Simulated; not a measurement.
A plane-wave DFT run (scalar-relativistic PAW potentials unless the input names others): input and command.

```yaml
crystal:
  lattice:
    - [0.0, 4.0862, -4.0862]
    - [4.0862, 4.0862, 0.0]
    - [4.0862, 0.0, -4.0862]
  atoms:
    - { symbol: Ag, position: [0.5, -0.0069219008, 0.5] }
    - { symbol: Ag, position: [0.5, 0.5, 0.5] }
    - { symbol: Ag, position: [0.0, 0.0, 0.5] }
    - { symbol: Ag, position: [0.0, 0.5, 0.5] }
    - { symbol: Ag, position: [0.5, 0.0, 0.0] }
    - { symbol: Ag, position: [0.5, 0.5, 0.0] }
    - { symbol: Ag, position: [0.0, 0.0, 0.0] }
    - { symbol: Ag, position: [0.0, 0.5, 0.0] }
basis:
  ecutwfc: "120 eV"
kpoints:
  mp_grid: { grid: [10, 10, 10] }
hamiltonian:
  xc: pbe
scf:
  occupations: { method: gaussian, width: 0.15 }
  max_iter: 75
output:
  forces: true
  eigenvalues: true
  stress: true
```

```bash
dft run input.yaml --threads 2 --pin off --max-ram 5120MiB --backend cpu --events-out ev --progress --plain --runs-dir out
```

Abridged log:
```
Basis set: ecut = 120 eV, 411 PW (Γ), exchange–correlation on 48×48×48 points (8 copies of the dense FFT grid, shifted against one another)
Bands: 92, of which v1, the nominal top of the filled ones, is band 76 counted from 1 (75 counted from 0)
Symmetry: 4 space group operations
k-points: 171 of 1000 (time reversal used)
SCF iter   1: F=—  HF=-59905.775349 eV  |F-HF|=—  |Δ(HF+E_count)|=         —  Δρ=9.54e-1  dr2=9.04e2  ethr=1.77e-3  ⟨swp⟩=5.4  Hψ=51477  notcnv=0  defer=105
SCF iter   2: F=—  HF=-59626.420893 eV  |F-HF|=—  |Δ(HF+E_count)|=    2.79e2  Δρ=6.27e-1  dr2=3.97e2  ethr=1.77e-3  ⟨swp⟩=3.0  Hψ=39913  notcnv=0  defer=1316
SCF iter   3: F=—  HF=-59403.037204 eV  |F-HF|=—  |Δ(HF+E_count)|=    2.23e2  Δρ=6.82e-2  dr2=7.48e0  ethr=1.77e-3  ⟨swp⟩=3.1  Hψ=45387  notcnv=0  defer=1330
SCF iter   4: F=—  HF=-59399.265227 eV  |F-HF|=—  |Δ(HF+E_count)|=    3.77e0  Δρ=1.91e-2  dr2=3.42e-1  ethr=1.77e-3  ⟨swp⟩=2.0  Hψ=32356  notcnv=0  defer=1467
SCF iter   5: F=—  HF=-59399.389484 eV  |F-HF|=—  |Δ(HF+E_count)|=   1.24e-1  Δρ=4.79e-3  dr2=3.51e-2  ethr=2.25e-4  ⟨swp⟩=2.0  Hψ=20559  notcnv=0  defer=1467
SCF iter   6: F=—  HF=-59399.400721 eV  |F-HF|=—  |Δ(HF+E_count)|=   1.12e-2  Δρ=9.30e-4  dr2=1.25e-3  ethr=2.31e-5  ⟨swp⟩=2.0  Hψ=20787  notcnv=0  defer=1467
SCF iter   7: F=—  HF=-59399.401124 eV  |F-HF|=—  |Δ(HF+E_count)|=   4.02e-4  Δρ=2.27e-4  dr2=6.80e-5  ethr=8.22e-7  ⟨swp⟩=2.0  Hψ=21652  notcnv=0  defer=1467
SCF iter   8: F=—  HF=-59399.378296 eV  |F-HF|=—  |Δ(HF+E_count)|=   2.28e-2  Δρ=6.58e-5  dr2=5.14e-6  ethr=4.47e-8  ⟨swp⟩=2.0  Hψ=22077  notcnv=0  defer=1467
SCF iter   9: F=—  HF=-59399.378296 eV  |F-HF|=—  |Δ(HF+E_count)|=   3.81e-7  Δρ=3.05e-5  dr2=1.15e-6  ethr=3.38e-9  ⟨swp⟩=1.0  Hψ=14273  notcnv=0  defer=1467
SCF iter  10: F=-59399.378296 eV  HF=-59399.378296 eV  |F-HF|=2.74e-9  |Δ(HF+E_count)|=   9.17e-8  Δρ=1.82e-6  dr2=8.81e-9  ethr=6.58e-11  ⟨swp⟩=7.7  Hψ=67964  notcnv=0
SCF 1 converged in 10 iterations: F = -59399.378296 eV  dr2 = 8.81e-9
SCF converged after 10 iterations
Free energy (F): -59399.378296 eV
Harris-Foulkes:  -59399.378296 eV  (|F-HF|=2.74e-9)
Internal energy: -59399.351228 eV  (E = F + TS)
E sigma→0 (E₀):  -59399.364762 eV
Entropy (-TS):   -0.027067 eV (-3.383 meV/atom)
Fermi energy:    20.541599 eV
--- Forces (eV/Å), atoms counted from 1 ---
  atom   1  Ag     1.27602117     1.27602117     0.00000000
  atom   2  Ag    -0.91736161    -0.91736161     0.00000000
  atom   3  Ag     0.18099772    -0.40202762     0.52177281
  atom   4  Ag    -0.40202762     0.18099772    -0.52177281
  atom   5  Ag    -0.40202762     0.18099772     0.52177281
  atom   6  Ag     0.18099772    -0.40202762    -0.52177281
  atom   7  Ag     0.12033285     0.12033285     0.00000000
  atom   8  Ag    -0.03542251    -0.03542251     0.00000000
--- Stress (GPa, compression-positive) ---
       81.083022      -0.087375       0.000000
       -0.087375      81.083022       0.000000
        0.000000       0.000000      81.137952
  P = ⅓ Tr σ = 81.1013 GPa (811.013 kbar)
```

Problem. Find the fault.

Solution. The fault is a cutoff far too low (basis.ecutwfc: 420 → "120 eV", the first being the value of the sound run). Setting it back cures it. The log, from which this was withheld above, says: «Warning: basis.ecutwfc = 120 eV is below the records' recommended 420 eV, and the density's cutoff is lower with it unless basis.ecutrho_ratio is high enough to keep the records' density cutoff: compare with a run at a higher cutoff» The run converged all the same, with an energy at zero smearing 165.6 eV/atom above the reference's, pressure 81.10 GPa, largest force 1.805 eV/Å, no gap on the mesh, so convergence alone doesn't show that an input is right. A reference run from the same start on usual settings converged with pressure 4.70 GPa, largest force 0.231 eV/Å, no gap on the mesh.

It took 14 s on 2 threads of Intel(R) Xeon(R) 6975P-C (Granite Rapids) (shared host), peak memory 0.63 GiB.